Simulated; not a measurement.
# Sr2PdO3: further runs on the relaxed cell, part 3 of 4

This session takes Sr2PdO3 and sets out to see how the gap depends on the functional and relax it again with other functionals.

DFT PBE, scalar-relativistic, plane waves, PAW. Earlier steps stand in the parts before. Steps at another level of theory say so in their titles or inputs.

## 5. The same geometry with PBEsol

input.yaml

```yaml
crystal:
  lattice:
    - [-1.7890117463, 2.0147517242, 6.4314914407]
    - [1.7890117463, -2.0147517242, 6.4314914407]
    - [1.7890117463, 2.0147517242, -6.4314914407]
  atoms:
    - { symbol: Sr, position: [0.3529553939, 0.3529553939, 0.0] }
    - { symbol: Sr, position: [0.6470446061, 0.6470446061, 0.0] }
    - { symbol: Pd, position: [0.0, 0.0, 0.0] }
    - { symbol: O, position: [0.5, 0.0, 0.5] }
    - { symbol: O, position: [0.1605145493, 0.1605145493, 0.0] }
    - { symbol: O, position: [0.8394854507, 0.8394854507, 0.0] }
basis:
  ecutwfc: 420
kpoints:
  mp_grid: { grid: [14, 14, 14] }
  band_path:
    path:
      - [[0.0, 0.0, 0.0], [0.5, 0.5, -0.5], [0.26934385, 0.73065615, -0.26934385]]
      - [[-0.26934385, 0.26934385, 0.26934385], [0.0, 0.0, 0.0], [0.27453351, -0.27453351, 0.27453351]]
      - [[0.72546649, 0.27453351, -0.27453351], [0.5, 0.5, -0.5]]
      - [[0.0, 0.0, 0.0], [0.0, 0.5, 0.0], [0.25, 0.25, 0.25], [0.5, 0.0, 0.0], [0.0, 0.0, 0.0], [0.0, 0.0, 0.5], [0.25, 0.25, 0.25]]
    npoints: 14
hamiltonian:
  xc: pbesol
scf:
  occupations: { method: gaussian, width: 0.01 }
  n_extra_bands: 15
output:
  forces: true
  stress: true
  eigenvalues: true
  populations: true
  dos: { projected: true, de: 0.02, nscf_kmesh: { grid: [21, 21, 21] } }
  bader: true
  write_density: true
  write_potential: true
  elf: true
  volumetric_format: npy
```

Run with:

```bash
$ dft run input.yaml --threads 1 --pin off --max-ram 2560MiB --backend cpu --events-out ev --progress --plain --runs-dir out
```

Output:

```text
Warning: RAYON_NUM_THREADS=1 ignored (pool sized by the plan → 1); use --threads N
basis.fft_grid_basis auto: the FFT boxes are laid along the combinations [[1, -1, 0], [0, 1, 0], [0, 1, 1]] of the cell's own vectors, 5.389, 6.973 and 3.578 Å long. The dense box has 40×48×24 points. Along the cell's own vectors, as sized, it would have 48×48×48, 2.40 times as many. Of the 8 symmetry operations that the crystal satisfies within crystal.symmetry.tolerance (time reversal apart; of a slab, those that keep its plane) the dense box along the cell's own vectors carries 8, and the one as laid loses 6 of those. basis.fft_grid_basis: typed keeps the cell's own vectors: state it where this run's energies or levels are differenced outside the engine with another run's, or held beside a run that keeps those vectors. Those combinations have planes normal to reciprocal vector 3, as the cell's own vectors have. Each planar average written beside output.write_density, output.write_potential has a row for each plane of the box: 24. The volumetric files lie along those combinations, not along the cell's own vectors: a cube or XSF file states them, and fields.json those of NumPy files.
scf.n_extra_bands = 15 over 28 filled bands (N_el = 56.0): the run solves 43 bands
Engine: dft, x86_64-unknown-linux-gnu
Pseudopotentials: kind: paw
Pseudopotential: Sr, paw, valence charge 10, recommended cutoff 420 eV (normal), Sr.paw
Pseudopotential: Pd, paw, valence charge 18, recommended cutoff 420 eV (normal), Pd.paw
Pseudopotential: O, paw, valence charge 6, recommended cutoff 420 eV (normal), O.paw
Functional definition: PBEsol
  exchange = pbesol_x
  correlation = pbesol_c
Crystal: 6 atoms, lattice volume = 92.727 Å³
Basis set: ecut = 420 eV, 1783 PW (Γ), FFT grids on a1−a2, a2, a2+a3, exchange–correlation on 80×96×48 points (8 copies of the dense FFT grid, shifted against one another)
Bands: 43, of which v1, the nominal top of the filled ones, is band 28 counted from 1 (27 counted from 0)
Symmetry: 8 space group operations
Space group: Immm (ITA 71), of the structure as read, at distance tolerance 4.5e-5 Å
k-points: 428 of 2744
Non-local potential: Sr, projectors of the file, l = 0: 3, l = 1: 2, l = 2: 2
Non-local potential: Pd, projectors of the file, l = 0: 2, l = 1: 2, l = 2: 2, l = 3: 1
Non-local potential: O, projectors of the file, l = 0: 2, l = 1: 2, l = 2: 1
PAW form: soft (Blöchl's): semilocal exchange-correlation on the pseudo side does not see the compensation charge
PAW frozen core: Sr, regenerated for the run's functional, and the local potential with it (the file was generated under x = pbe(κ = 0.804, μ = 0.2195149727645171), c = pbe(β = 0.06672455060314922))
PAW frozen core: Pd, regenerated for the run's functional, and the local potential with it (the file was generated under x = pbe(κ = 0.804, μ = 0.2195149727645171), c = pbe(β = 0.06672455060314922))
PAW frozen core: O, regenerated for the run's functional, and the local potential with it (the file was generated under x = pbe(κ = 0.804, μ = 0.2195149727645171), c = pbe(β = 0.06672455060314922))
PAW one-centre angular grid: Sr, 110 points (default); XC on 64 Gauss nodes
PAW one-centre angular grid: Pd, 590 points (default); XC on 64 Gauss nodes
PAW one-centre angular grid: O, 110 points (default); XC on 64 Gauss nodes
Initial density: superposition of atomic densities (neutral atoms: chi_scale 0, normalization atom), corrected by the library's trained network
Initial wavefunctions: pseudopotential atomic-orbital guess
Functional: x = pbesol(κ = 0.804, μ = 0.12345679012345678), c = pbesol(β = 0.046)
SCF iter   1: F=—  HF=-15578.719663 eV  |F-HF|=—  |Δ(HF+E_count)|=         —  Δρ=1.40e-2  dr2=1.59e-1  ethr=1.77e-3  ⟨swp⟩=8.0  Hψ=96579  notcnv=0  defer=535
preconditioner: auto → Resta (q_TF=auto, 2.508 Å⁻¹)  ε∞=3.8  [insulator: Δε(μ)=0.110 eV  Ē_g=15.298 eV  σ=0.010 eV  W_gap=1.00  n_scr=24 (ndim 8)  ℏωp=25.6 eV  f_vac=0.010  D(μ)=0.00/eV (n_scr^D=0)  ε∞_Penn≈3.8]
SCF iter   2: F=—  HF=-15578.681226 eV  |F-HF|=—  |Δ(HF+E_count)|=   3.84e-2  Δρ=4.67e-3  dr2=1.38e-2  ethr=2.83e-4  ⟨swp⟩=2.0  Hψ=31484  notcnv=0  defer=4073
SCF iter   3: F=—  HF=-15578.679122 eV  |F-HF|=—  |Δ(HF+E_count)|=   2.10e-3  Δρ=1.64e-3  dr2=1.98e-3  ethr=2.47e-5  ⟨swp⟩=2.0  Hψ=23114  notcnv=0  defer=4082
SCF iter   4: F=—  HF=-15578.678897 eV  |F-HF|=—  |Δ(HF+E_count)|=   2.25e-4  Δρ=7.84e-4  dr2=4.12e-4  ethr=3.54e-6  ⟨swp⟩=2.4  Hψ=19169  notcnv=0  defer=4082
SCF iter   5: F=—  HF=-15578.678880 eV  |F-HF|=—  |Δ(HF+E_count)|=   1.74e-5  Δρ=1.24e-4  dr2=1.64e-5  ethr=7.35e-7  ⟨swp⟩=2.4  Hψ=25987  notcnv=0  defer=4082
SCF iter   6: F=—  HF=-15578.678892 eV  |F-HF|=—  |Δ(HF+E_count)|=   1.17e-5  Δρ=1.99e-5  dr2=4.76e-7  ethr=2.93e-8  ⟨swp⟩=2.3  Hψ=21136  notcnv=0  defer=4082
SCF iter   7: F=-15578.678892 eV  HF=-15578.678892 eV  |F-HF|=5.07e-9  |Δ(HF+E_count)|=   2.69e-7  Δρ=3.91e-6  dr2=1.29e-8  ethr=1.79e-10  ⟨swp⟩=16.0  Hψ=148959  notcnv=0
SCF 1 converged in 7 iterations: F = -15578.678892 eV  dr2 = 1.29e-8
NSCF: frozen V_eff on 158 k-points
NSCF: frozen V_eff on 1331 k-points
SCF converged after 7 iterations
Free energy (F): -15578.678892 eV
Harris-Foulkes:  -15578.678892 eV  (|F-HF|=5.07e-9)
Internal energy: -15578.678892 eV  (E = F + TS)
E sigma→0 (E₀):  -15578.678892 eV
Fermi energy:    10.172577 eV
--- Per-component energies (eV) ---
  E_band       = -394.682783
  E_kinetic    = 1525.585897
  E_local      = -5124.402696  (includes V_loc(G=0)·N_el)
  E_nonlocal   = 771.091806
  E_hartree    = 1883.360053
  E_xc         = -730.796021
  E_vxc        = -816.375109  (∫ρ·V_xc dr)
  E_paw        = -9429.043257  (= ΣΔE_a)
  E_vpaw       = -517.309082  (= ΣTr[D̂ρ^β])
  E_aug_tail   = 0.007403  (compensation charges beyond the density's cutoff)
  E_ewald      = -4475.159158
  E_core_change = 0.677083  (= ΣΔE_core)
  E_smearing   = -0.000000  (= −TS)
  E_closure    = -0.000000  (closes the sum)
  Σ components = -15578.678892   (vs F -15578.678892, Δ=0.00e0)
--- Forces (eV/Å), atoms counted from 1 ---
  atom   1  Sr     0.00000000    -0.00000000     0.04359764
  atom   2  Sr     0.00000000     0.00000000    -0.04359764
  atom   3  Pd     0.00000000     0.00000000    -0.00000000
  atom   4  O      0.00000000     0.00000000     0.00000000
  atom   5  O      0.00000000    -0.00000000    -0.22769765
  atom   6  O      0.00000000     0.00000000     0.22769765
  max |Σ_I F_I| component: 6.31e-30 eV/Å
--- Stress (GPa, compression-positive) ---
       -3.767661      -0.000000       0.000000
       -0.000000      -5.710726      -0.000000
        0.000000      -0.000000      -5.932785
  P = ⅓ Tr σ = -5.1371 GPa (-51.371 kbar)
--- Band table (eV; the first three rows and the last of 428) ---
  k-point 0: bands = ["-74.2914", "-40.3059", "-40.2499", "-39.5519", "-23.2773", "-23.1988", "-8.1523", "-6.9952", "-6.6641", "-5.3602", "-5.2064", "-5.1423", "-5.0610", "-4.9246", "-4.8558", "5.4007", "6.2627", "6.5965", "6.6568", "7.1162", "7.3347", "7.3433", "7.8855", "8.2757", "8.6239", "8.6241", "9.1288", "9.5647", "10.2368", "12.8206", "13.5676", "14.1177", "15.9372", "16.0275", "16.3863", "16.9905", "17.2223", "17.5173", "18.2410", "18.4413", "19.5094", "20.6447", "23.3903"]
  k-point 1: bands = ["-74.2914", "-40.3061", "-40.2498", "-39.5523", "-23.2722", "-23.1970", "-8.1256", "-7.0512", "-6.7348", "-5.3323", "-5.2079", "-5.1424", "-5.0237", "-4.8880", "-4.8416", "5.3841", "6.0196", "6.2230", "6.9642", "7.0584", "7.0594", "7.4418", "8.0847", "8.3146", "8.4431", "8.6026", "9.1065", "9.5230", "10.4927", "13.0053", "13.7540", "14.3021", "16.0803", "16.1339", "16.4133", "16.8911", "17.3034", "17.6513", "18.3686", "18.5069", "19.5348", "20.7624", "22.4673"]
  k-point 2: bands = ["-74.2913", "-40.3066", "-40.2497", "-39.5535", "-23.2581", "-23.1919", "-8.0531", "-7.1630", "-6.8724", "-5.3467", "-5.2523", "-5.1311", "-4.9278", "-4.8106", "-4.7795", "5.2786", "5.5263", "5.8388", "6.6798", "6.8883", "7.2165", "7.5586", "7.9468", "8.3869", "8.5173", "8.6195", "9.1165", "9.4342", "11.0484", "13.4490", "14.2495", "14.7751", "16.1348", "16.4294", "16.6309", "16.7115", "17.5644", "17.9013", "18.4894", "18.7264", "19.8936", "21.0094", "21.5061"]
  k-point 427: bands = ["-74.2914", "-40.3059", "-40.2498", "-39.5519", "-23.2593", "-23.2170", "-8.1957", "-6.8698", "-6.6773", "-5.3785", "-5.1868", "-5.1795", "-5.1134", "-5.0219", "-4.7467", "5.5004", "6.2926", "6.6266", "6.9412", "7.0994", "7.2705", "7.3453", "7.5833", "7.8863", "8.3175", "8.4443", "9.5137", "9.8092", "10.2497", "13.1935", "13.9889", "14.6153", "15.1792", "15.4412", "15.9931", "17.4030", "17.5748", "18.3709", "18.6449", "18.7894", "18.7917", "20.6183", "21.3550"]
--- Löwdin populations: 6 sites ---
  site symbol       q [e]
     0     Sr      8.4017
     1     Sr      8.4017
     2     Pd     16.8128
     3      O      7.1467
     4      O      7.1825
     5      O      7.1825
  spilling = 0.015573 (of n_electrons = 56.000000)
--- Bader charges: 6 sites ---
  site symbol  charge [e]  shift [e]
     0     Sr      1.5179     0.0001
     1     Sr      1.5179     0.0001
     2     Pd      0.6419     0.0001
     3      O     -1.1610     0.0007
     4      O     -1.2583     0.0004
     5      O     -1.2583     0.0004
  estimated error of the sums over rays = 5.4e-4 e
```

Wall time 3.5 min (1 thread of Intel Xeon 6975P-C (Granite Rapids), shared host); peak memory 1.9 GiB.

Site by site:

```
atom  Löwdin electrons  Bader charge (e)  Bader volume (Å³)
 Sr1              8.40             +1.52               16.8
 Sr2              8.40             +1.52               16.8
 Pd3             16.81             +0.64               17.0
  O4              7.15             -1.16               11.6
  O5              7.18             -1.26               15.3
  O6              7.18             -1.26               15.3
```

The Löwdin counts miss 0.87 of the 56 electrons, which the atomic orbitals do not span, so they are no charges.

bands.tsv at the labelled points (eV, zero at the valence-band top; the bands nearest the gap):

```
point  band 25  band 26  band 27  band 28  band 29  band 30  band 31  band 32
    Γ    -1.48    -1.48    -0.98    -0.54     0.13     2.71     3.46     4.01
    X    -1.79    -1.66    -0.59    -0.30     0.14     3.09     3.88     4.51
   F2    -1.91    -1.28    -1.01    -0.96     0.57     3.89     5.58     5.84
   Σ0    -1.91    -1.28    -1.01    -0.96     0.57     3.89     5.58     5.84
    Γ    -1.48    -1.48    -0.98    -0.54     0.13     2.71     3.46     4.01
   Y0    -1.62    -0.55    -0.37    -0.05     2.57     4.85     5.54     5.54
   U0    -1.62    -0.55    -0.37    -0.05     2.57     4.85     5.54     5.54
    X    -1.79    -1.66    -0.59    -0.30     0.14     3.09     3.88     4.51
    Γ    -1.48    -1.48    -0.98    -0.54     0.13     2.71     3.46     4.01
    R    -1.79    -1.27    -1.03    -0.99     0.56     3.86     5.69     5.79
    W    -0.81    -0.65    -0.16    -0.01     2.01     2.80     4.69     6.01
    S    -1.65    -0.57    -0.34     0.00     2.63     4.92     5.39     5.46
    Γ    -1.48    -1.48    -0.98    -0.54     0.13     2.71     3.46     4.01
    T    -0.74    -0.65    -0.17     0.00     1.95     2.81     5.17     5.36
    W    -0.81    -0.65    -0.16    -0.01     2.01     2.80     4.69     6.01
```

Highest filled and lowest empty level along the path:

```
distance (1/Å)  highest filled (eV)  lowest empty (eV)
          0.00                -0.54               0.13
          0.14                -0.49               0.14
          0.28                -0.38               0.15
          0.42                -0.31               0.14
          0.60                -0.34               0.15
          0.84                -0.57               0.25
          1.07                -0.82               0.42
          1.30                -0.96               0.57
          1.50                -0.98               0.50
          1.77                -0.85               0.28
          2.04                -0.63               0.16
          2.31                -0.54               0.21
          2.55                -0.57               1.33
          2.79                -0.31               2.18
          3.04                -0.01               2.55
          3.20                -0.21               2.51
          3.40                -0.43               1.96
          3.60                -0.34               0.87
          3.80                -0.30               0.14
          4.00                -0.61               0.15
          4.26                -0.81               0.27
          4.52                -0.95               0.47
          4.77                -0.99               0.60
          4.99                -0.72               1.38
          5.22                -0.29               2.34
          5.44                -0.02               2.04
          5.68                -0.05               2.44
          5.93                -0.09               2.66
          6.18                -0.02               2.63
          6.43                -0.02               2.61
          6.66                -0.43               2.17
          6.90                -0.55               1.22
          7.13                -0.54               0.20
          7.44                -0.63               0.65
          7.78                -0.68               1.79
          8.11                -0.15               2.52
          8.38                 0.00               1.95
          8.45                 0.00               1.97
          8.52                -0.01               1.99
          8.59                -0.01               2.01
```

Counts of states by energy window (eV from the valence-band top), total and by projection:

```
from  to  total  Pd 4d  O 2p
  -6  -5   0.81   0.28  0.47
  -5  -4   4.95   1.73  2.86
  -4  -3   3.86   1.54  2.09
  -3  -2   6.07   1.28  4.23
  -2  -1   4.29   1.01  3.02
  -1   0   5.18   2.45  2.46
   0   1   0.57   0.30  0.19
   1   2   0.54   0.26  0.22
   2   3   1.17   0.40  0.42
   3   4   1.30   0.06  0.13
   4   5   1.71   0.04  0.12
   5   6   3.81   0.03  0.28
```

Below -6 eV lie 31 or so more states.

The maps below are laid out on this run's own conventional cell (a, b, c = 3.578, 4.030, 12.863 Å).

Density in a lattice plane of the grid's cell (edges 3.58 and 12.86 Å, at 0.000 of the third edge), which holds Sr and Pd and O.

Values in e/Å³, 12 rows by 6 columns:
```
 0.74  0.38  0.10  0.05  0.10  0.38
 7.22  1.85  0.15  0.04  0.15  1.85
 0.26  0.15  0.04  0.02  0.04  0.15
 2.08  2.13  0.19  0.04  0.19  2.13
 1.30  0.57  0.20  0.27  0.19  0.57
 0.05  0.16  2.00  7.57  2.00  0.16
 1.30  0.57  0.19  0.27  0.20  0.57
 2.08  2.13  0.19  0.04  0.19  2.13
 0.26  0.15  0.04  0.02  0.04  0.15
 7.22  1.85  0.15  0.04  0.15  1.85
 0.74  0.38  0.10  0.05  0.10  0.38
13.87  5.76  0.30  0.08  0.30  5.76
```
Columns run along the first of these edges and rows up along the second, over one cell in 6 and 12 even steps from the bottom left corner. Atoms in the plane (fractional): Sr at (0.00, 0.35), Sr at (0.00, 0.65), Pd at (0.00, 0.00), O at (0.50, 0.50), O at (0.00, 0.16), O at (0.00, 0.84).

ELF in the same plane.

Ten even steps from '0' (0.00) to '9' (0.85):
```
442124
741014
394049
894049
000000
991019
093039
990209
208980
049294
208980
990209
093039
991019
000000
894049
394049
741014
442124
253135
```
Columns run along the first of these edges and rows up along the second, over one cell in 6 and 20 even steps from the bottom left corner. Atoms in the plane (fractional): Sr at (0.00, 0.35), Sr at (0.00, 0.65), Pd at (0.00, 0.00), O at (0.50, 0.50), O at (0.00, 0.16), O at (0.00, 0.84).

Both are smooth fields of the valence electrons: close to the nuclei they are not physical.

Maxima of ELF outside the ion cores: 0.86 in the shell around O, 0.6 Å from O; 0.85 beside O, off the lines to its neighbours, 0.6 Å from O.

## 6. Comparison of the levels of theory

```
 level  gap (eV)  pressure (GPa)  CPU time  against the first
   PBE      0.21             0.0   3.4 min                × 1
r2SCAN      0.54            -2.7   6.9 min                × 2
PBEsol      0.13            -5.1   3.5 min                × 1
```

All at the geometry relaxed with the first.

(Continued in part 4 of 4.)
